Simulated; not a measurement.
# Bi2Pd (Urvantsevite) (I4/mmm): notebook

Aim: see how the results for Bi2Pd (Urvantsevite) move with the level of theory and the settings. Levels: BLYP, PBE. Tasks: relaxation of cell and atoms, single point.

Everything below comes from runs of the program. Logs are shortened: lines on timing, memory, paths and dates and some standing lists are left out, and cuts for length are marked.

## Step 1: Starting point

Symmetry: I4/mmm, No. 139, tetragonal system. The conventional cell has a = 3.362 Å, b = 3.362 Å, c = 12.983 Å, α = 90.00°, β = 90.00°, γ = 90.00°. Around Bi (site symmetry 4mm) lie 4 Pd at 2.97 Å and 4 Bi at 3.36 Å. Pd (site symmetry 4/mmm) has 8 Bi at 2.97 Å and 4 Pd at 3.36 Å as nearest neighbours.

## Step 2: Relaxation of cell and atoms, BLYP

Contents of input.yaml:

```yaml
crystal:
  lattice:
    - [-1.681, 1.681, 6.4915]
    - [1.681, -1.681, 6.4915]
    - [1.681, 1.681, -6.4915]
  atoms:
    - { symbol: Bi, position: [0.637, 0.637, 0.0] }
    - { symbol: Bi, position: [0.363, 0.363, 0.0] }
    - { symbol: Pd, position: [0.0, 0.0, 0.0] }
hamiltonian:
  xc: blyp
  pseudopotentials: { kind: paw }
kpoints:
  mp_grid: { grid: [11, 11, 11] }
scf:
  occupations: { method: fermi_dirac, width: 0.05 }
output:
  forces: true
  stress: true
  write_density: true
  write_potential: true
  elf: true
  volumetric_format: npy
relax:
  f_tol: 0.01
  max_steps: 40
  cell: { stress_tol: 0.05 }
```

Potentials or basis: built-in PAW.

Command:

```console
$ dft run input.yaml --threads 2 --pin off --max-ram 5120MiB --backend cpu --events-out ev --progress --plain --runs-dir out
```

Standard output:

```text
Warning: RAYON_NUM_THREADS=2 ignored (pool sized by the plan → 2); use --threads N
basis.fft_grid_basis auto: the FFT boxes are laid along the combinations [[1, -1, 0], [0, 1, 0], [1, 0, 1]] of the cell's own vectors, 4.755, 6.913 and 3.362 Å long. The dense box has 32×48×24 points. Along the cell's own vectors, as sized, it would have 48×48×48, 3.00 times as many. Of the 16 symmetry operations that the crystal satisfies within crystal.symmetry.tolerance (time reversal apart; of a slab, those that keep its plane) the dense box along the cell's own vectors carries 16, and the one as laid loses 14 of those. basis.fft_grid_basis: typed keeps the cell's own vectors: state it where this run's energies or levels are differenced outside the engine with another run's, or held beside a run that keeps those vectors. Those combinations have planes normal to reciprocal vector 3, as the cell's own vectors have. Each planar average written beside output.write_density, output.write_potential has a row for each plane of the box: 24. The volumetric files lie along those combinations, not along the cell's own vectors: a cube or XSF file states them, and fields.json those of NumPy files.
Engine: dft, aarch64-unknown-linux-gnu
Pseudopotentials: kind: paw
Pseudopotential: Bi, paw, valence charge 15, recommended cutoff 420 eV (normal), Bi.paw
Pseudopotential: Pd, paw, valence charge 18, recommended cutoff 420 eV (normal), Pd.paw
Functional definition: BLYP
  parameter beta = 0.0042
  parameter a = 0.04918
  parameter b = 0.132
  parameter c = 0.2533
  parameter d = 0.349
  exchange = b88_x(beta = beta)
  correlation = lyp_c(a = a, b = b, c = c, d = d)
Crystal: 3 atoms, lattice volume = 73.374 Å³
Basis set: ecut = 420 eV, 1425 PW (Γ), FFT grids on a1−a2, a2, a1+a3, exchange–correlation on 64×96×48 points (8 copies of the dense FFT grid, shifted against one another)
Bands: 29, of which v1, the nominal top of the filled ones, is band 24 counted from 1 (23 counted from 0)
Symmetry: 16 space group operations
Space group: I4/mmm (ITA 139), of the structure as read, at distance tolerance 4.2e-5 Å
k-points: 126 of 1331
Non-local potential: Bi, projectors of the file, l = 0: 2, l = 1: 2, l = 2: 2, l = 3: 2
Non-local potential: Pd, projectors of the file, l = 0: 2, l = 1: 2, l = 2: 2, l = 3: 1
PAW form: soft (Blöchl's): semilocal exchange-correlation on the pseudo side does not see the compensation charge
PAW frozen core: Bi, regenerated for the run's functional, and the local potential with it (the file was generated under x = pbe(κ = 0.804, μ = 0.2195149727645171), c = pbe(β = 0.06672455060314922))
PAW frozen core: Pd, regenerated for the run's functional, and the local potential with it (the file was generated under x = pbe(κ = 0.804, μ = 0.2195149727645171), c = pbe(β = 0.06672455060314922))
PAW one-centre angular grid: Bi, 590 points (default); XC on 64 Gauss nodes
PAW one-centre angular grid: Pd, 590 points (default); XC on 64 Gauss nodes
Initial density: superposition of atomic densities (neutral atoms: chi_scale 0, normalization atom), corrected by the library's trained network
Initial wavefunctions: pseudopotential atomic-orbital guess
Functional: x = b88, c = lyp
SCF iter   1: F=—  HF=-31838.335972 eV  |F-HF|=—  |Δ(HF+E_count)|=         —  Δρ=6.90e-3  dr2=3.44e-2  ethr=1.77e-3  ⟨swp⟩=6.8  Hψ=15332  notcnv=0
preconditioner: auto → Kerker (q_TF=auto, 2.542 Å⁻¹)  [metal: Δε(μ)=0.007 eV  Ē_g=17.350 eV  σ=0.050 eV  W_gap=0.03  n_scr=20 (ndim 8)  ℏωp=27.4 eV  f_vac=0.000  D(μ)=1.21/eV (n_scr^D=2)]
SCF iter   2: F=—  HF=-31838.333416 eV  |F-HF|=—  |Δ(HF+E_count)|=   2.56e-3  Δρ=3.87e-3  dr2=1.13e-2  ethr=7.18e-5  ⟨swp⟩=2.1  Hψ=5612  notcnv=0  defer=14
SCF iter   3: F=—  HF=-31838.333163 eV  |F-HF|=—  |Δ(HF+E_count)|=   2.53e-4  Δρ=2.03e-3  dr2=3.63e-3  ethr=2.36e-5  ⟨swp⟩=1.2  Hψ=3628  notcnv=0  defer=14
[... 66 lines left out ...]
SCF converged after 8 iterations
Free energy (F): -31838.553764 eV
Harris-Foulkes:  -31838.553764 eV  (|F-HF|=1.46e-11)
Internal energy: -31838.542005 eV  (E = F + TS)
E sigma→0 (E₀):  -31838.547885 eV
Entropy (-TS):   -0.011759 eV (-3.920 meV/atom)
Fermi energy:    12.504699 eV
--- Per-component energies (eV) ---
  E_band       = -418.548627
  E_kinetic    = 1119.872211
  E_local      = -6047.552166  (includes V_loc(G=0)·N_el)
  E_nonlocal   = 1329.217145
  E_hartree    = 2281.827171
  E_xc         = -463.412268
  E_vxc        = -489.996420  (∫ρ·V_xc dr)
  E_paw        = -25156.074002  (= ΣΔE_a)
  E_vpaw       = -893.742971  (= ΣTr[D̂ρ^β])
  E_aug_tail   = -0.000828  (compensation charges beyond the density's cutoff)
  E_ewald      = -4902.336329
  E_core_change = -0.082939  (= ΣΔE_core)
  E_smearing   = -0.011759  (= −TS)
  E_closure    = 0.000000  (closes the sum)
  Σ components = -31838.553764   (vs F -31838.553764, Δ=0.00e0)
--- Forces (eV/Å), atoms counted from 1 ---
  atom   1  Bi     0.00000000     0.00000000     0.00028232
  atom   2  Bi    -0.00000000    -0.00000000    -0.00028232
  atom   3  Pd     0.00000000    -0.00000000    -0.00000000
  max |Σ_I F_I| component: 5.42e-20 eV/Å
--- Stress (GPa, compression-positive) ---
        0.032192       0.000000      -0.000000
        0.000000       0.032192       0.000000
       -0.000000       0.000000       0.033676
  P = ⅓ Tr σ = 0.0327 GPa (0.327 kbar)
--- Band table (eV; the first three rows and the last of 126) ---
  k-point 0: bands = ["-71.8755", "-37.6175", "-37.6175", "-37.6090", "-10.6343", "-10.6333", "-10.6000", "-10.5411", "-10.5075", "-10.5075", "-10.5056", "-10.5056", "-10.4791", "-10.4740", "-0.3354", "1.0121", "7.1202", "9.1086", "9.6480", "9.6480", "10.0725", "10.1342", "13.7142", "14.4593", "14.4593", "15.4127", "15.4127", "16.1932", "18.5246"]
  k-point 1: bands = ["-71.8755", "-37.6184", "-37.6184", "-37.6088", "-10.6176", "-10.6167", "-10.5936", "-10.5346", "-10.5134", "-10.5105", "-10.5091", "-10.5067", "-10.4853", "-10.4809", "-0.1657", "1.1325", "7.3381", "9.1481", "9.5506", "9.7022", "10.0023", "10.0671", "13.2741", "13.2782", "13.9349", "14.6759", "14.9862", "17.6184", "19.8478"]
  k-point 2: bands = ["-71.8753", "-37.6210", "-37.6209", "-37.6083", "-10.5768", "-10.5721", "-10.5716", "-10.5282", "-10.5193", "-10.5185", "-10.5184", "-10.5086", "-10.5025", "-10.4990", "0.3191", "1.4813", "7.9226", "9.2596", "9.2607", "9.6108", "9.8488", "10.0311", "12.0597", "12.1803", "12.8547", "13.5141", "14.9771", "18.9388", "19.6256"]
  k-point 125: bands = ["-71.8755", "-37.6185", "-37.6174", "-37.6089", "-10.6299", "-10.6220", "-10.5958", "-10.5376", "-10.5248", "-10.5207", "-10.4955", "-10.4922", "-10.4799", "-10.4795", "0.1929", "0.4257", "8.4987", "9.1244", "9.4799", "9.6929", "10.0717", "10.5879", "10.6548", "13.2554", "14.0581", "15.2056", "16.3415", "18.1264", "19.7191"]
--- Relaxed structure (4 steps of the walk, 4 accepted, 1 SCFs on fresh bases) ---
  F+E_penalty+E_count = -31838.55376432 eV   max|allowed force component| = 2.823e-4 eV/Å   (the final SCF, on the basis selected at the relaxed cell)
  cell:  # Å, volume = 83.7966 Å³
    - [-1.7495497228777726, 1.7495497228777726, 6.844059803136888]
    - [1.7495497228777726, -1.7495497228777726, 6.844059803136888]
    - [1.7495497228777726, 1.7495497228777726, -6.844059803136888]
  atoms:
    - { symbol: Bi, position: [0.6305572273003122, 0.6305572273003122, -2.1435428365604653e-34] }
    - { symbol: Bi, position: [0.36944277269968795, 0.36944277269968795, -2.2008863960996578e-34] }
    - { symbol: Pd, position: [1.781533262447618e-19, 1.781533262447619e-19, 4.5052458482437386e-35] }
```

v_z.tsv:

```text
# z_ang	v_es[eV]	v_tot[eV]
# format = dft-planar-average/11
# xc	blyp
# density_cutoff_ev	1680
# datasets	Bi=:simpson_from_first_knot:soft:shift=8832	Pd=:simpson_from_first_knot:soft:shift=-131787
# lattice	-1.749549723	1.749549723	6.844059803
# lattice	1.749549723	-1.749549723	6.844059803
# lattice	1.749549723	1.749549723	-6.844059803
# sites	3
# site	83	-0.000000000	-0.000000000	8.631142746
# site	83	-0.000000000	-0.000000000	5.056976860
# site	46	0.000000000	-0.000000000	0.000000000
0.000000	-2.744339e0	-1.413568e1
0.303232	-2.438151e0	-1.376886e1
0.606464	-1.539865e0	-1.269812e1
0.909696	-1.135743e-1	-1.100737e1
1.212928	1.729532e0	-8.817860e0
1.516160	3.835726e0	-6.280045e0
1.819392	6.010007e0	-3.600972e0
2.122624	8.034308e0	-1.045987e0
2.425856	9.716091e0	1.128655e0
2.729088	1.095369e1	2.771989e0
3.032320	1.176199e1	3.876599e0
3.335552	1.220896e1	4.504884e0
3.638784	1.235150e1	4.709036e0
3.942016	1.220896e1	4.504884e0
4.245248	1.176199e1	3.876599e0
4.548480	1.095369e1	2.771989e0
4.851712	9.716091e0	1.128655e0
5.154944	8.034308e0	-1.045987e0
5.458176	6.010007e0	-3.600972e0
5.761408	3.835726e0	-6.280045e0
6.064640	1.729532e0	-8.817860e0
6.367872	-1.135743e-1	-1.100737e1
6.671104	-1.539865e0	-1.269812e1
6.974336	-2.438151e0	-1.376886e1
```

Wall time 48 s (2 threads of Arm Neoverse V1, shared host); peak memory 0.55 GiB.

Results:

```yaml
Free_energy: -31838.5538 eV
Relaxed_volume: 27.93 Å³/atom
Relaxed_cell: a = 7.278 Å, b = 7.278 Å, c = 7.278 Å, α = 152.18°, β = 152.18°, γ = 39.75°
Space_group_after_relaxing_to_0.05_Å: I4/mmm (No. 139)
Energy_gained_by_relaxing: 73.6 meV/atom
Ionic_steps: 5
Pressure_after_relaxing: 0.0 GPa
Band_gap_on_the_k_mesh: none (metal or under the smearing width)
```

Step by step:
```
step  energy change (eV)  largest force (eV/Å)  volume (Å³)
   1              0.0000                0.2747        73.37
   2             -0.2003                0.2563        84.41
   3             -0.2178                0.0269        83.80
   4             -0.2180                0.0010        83.80
   5             -0.2208                0.0003        83.80
```

Final structure:
```xyz
3
Lattice="-1.7495 1.7495 6.8441 1.7495 -1.7495 6.8441 1.7495 1.7495 -6.8441" Properties=species:S:1:pos:R:3 pbc="T T T"
Bi    0.0000    0.0000    8.6311
Bi    0.0000    0.0000    5.0570
Pd    0.0000    0.0000    0.0000
```

Caveat: the plane-wave basis is chosen anew once the cell has moved, so the energies of steps on either side of that aren't comparable; spin-orbit coupling is left out, which moves the levels of the heavy elements; the volume moved by +14 % from the deposited cell, more than functionals usually miss; the PAW data sets come from PBE, with cores solved anew for the run's functional, which leaves a small shift of forces and pressure.

## Step 3: Single point, PBE

Edit input.yaml of step 2 so:

```diff
@@ -10,6 +10,6 @@
 hamiltonian:
-  xc: blyp
+  xc: pbe
   pseudopotentials: { kind: paw }
 kpoints:
-  mp_grid: { grid: [11, 11, 11] }
+  mp_grid: { grid: [19, 19, 19] }
 scf:
@@ -19,2 +19,3 @@
   stress: true
+  eigenvalues: true
   write_density: true
@@ -23,5 +24 @@
   volumetric_format: npy
-relax:
-  f_tol: 0.01
-  max_steps: 40
-  cell: { stress_tol: 0.05 }
```

Potentials or basis: built-in PAW.

Command:

```console
$ dft run input.yaml --threads 2 --pin off --max-ram 5120MiB --backend cpu --events-out ev --progress --plain --runs-dir out
```

Wall time 46 s (2 threads of Arm Neoverse V1, shared host); peak memory 0.98 GiB.

The run converged. Its results:

```yaml
Free_energy: -31766.5602 eV
Pressure: 3.1 GPa
Largest_force: 0.111 eV/Å
Band_gap_on_the_k_mesh: none (metal or under the smearing width)
```

Forces on the atoms (eV/Å):
```
Bi   0.000  0.000  0.111
Bi   0.000  0.000 -0.111
Pd   0.000  0.000  0.000
```

Stress tensor (GPa, compression positive):
```
3.33 0.00 0.00
0.00 3.33 0.00
0.00 0.00 2.54
```

Levels at points of the mesh, in eV from the Fermi level:
```
           k point  band 20  band 21  band 22  band 23  band 24  band 25  band 26  band 27  band 28  band 29
(0.00, 0.00, 0.00)    -3.16    -2.81    -2.56     1.68     2.50     2.50     3.15     3.15     4.61     6.02
```

Caveat: spin-orbit coupling is left out, which moves the levels of the heavy elements.
